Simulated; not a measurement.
TaNO: what a change does to the field gradients

Base: a structure deposited in the COD, ions relaxed with PBE at fixed cell.

```
Ta N O
1.0
     4.99000    0.00000    0.00000
     0.00000    5.05000    0.00000
    -0.88509    0.00000    5.12412
Ta N O
4 4 4
Direct
  0.29376 0.04564 0.21586
  0.70624 0.54564 0.28414
  0.70624 0.95436 0.78414
  0.29376 0.45436 0.71586
  0.44283 0.75590 0.47980
  0.55717 0.25590 0.02020
  0.55717 0.24410 0.52020
  0.44283 0.74410 0.97980
  0.06209 0.32582 0.34672
  0.93791 0.82582 0.15328
  0.93791 0.67418 0.65328
  0.06209 0.17418 0.84672
```

Sites (sets of like atoms) are named by element and the number of their first atom in this list.

Method: Kohn–Sham DFT, PBE, plane waves and PAW, scalar-relativistic, 420 eV cutoff, Γ-centred 6×6×6 k-points, Fermi–Dirac smearing 0.02 eV.

Question: Variant: z compressed by 1 %, ions relaxed. What happens to the gradients (10²¹ V/m²)?

Answer: 

```json
{"site": "Ta", "atoms": "1, 2, 3, 4", "V_zz base": "-13.25", "η base": "0.80", "V_zz variant": "-13.69", "η variant": "0.91"}
{"site": "N", "atoms": "5, 6, 7, 8", "V_zz base": "1.12", "η base": "0.48", "V_zz variant": "1.13", "η variant": "0.61"}
{"site": "O", "atoms": "9, 10, 11, 12", "V_zz base": "-2.94", "η base": "0.87", "V_zz variant": "-2.91", "η variant": "0.88"}
```

The largest change of V_zz is on Ta, from -13.25 to -13.69. In per cent, |V_zz| changes by +3 on Ta, 0 on N, -1 on O (all sites that start above 0.5).

Without spin–orbit coupling the gradients at and beside Ta can be off by some per cent, at some sites by more. With these PAW files V_zz is typically within 2 to 3 % of all-electron values, but misses above 10 % occur on Ta.
For the variant: At this changed cell the PBE pressure is 6 GPa.

Time and hardware: of two timed runs behind this (inputs of 12 atoms), the shorter needed 33 s of wall time and the longer 47 s, on 4 threads of Arm Neoverse V1. Launch command: `dft run input.yaml --threads 4 --pin off --max-ram 8192MiB --backend cpu --events-out ev --progress --plain --runs-dir out`. The hosts were shared, and the program was a development build.
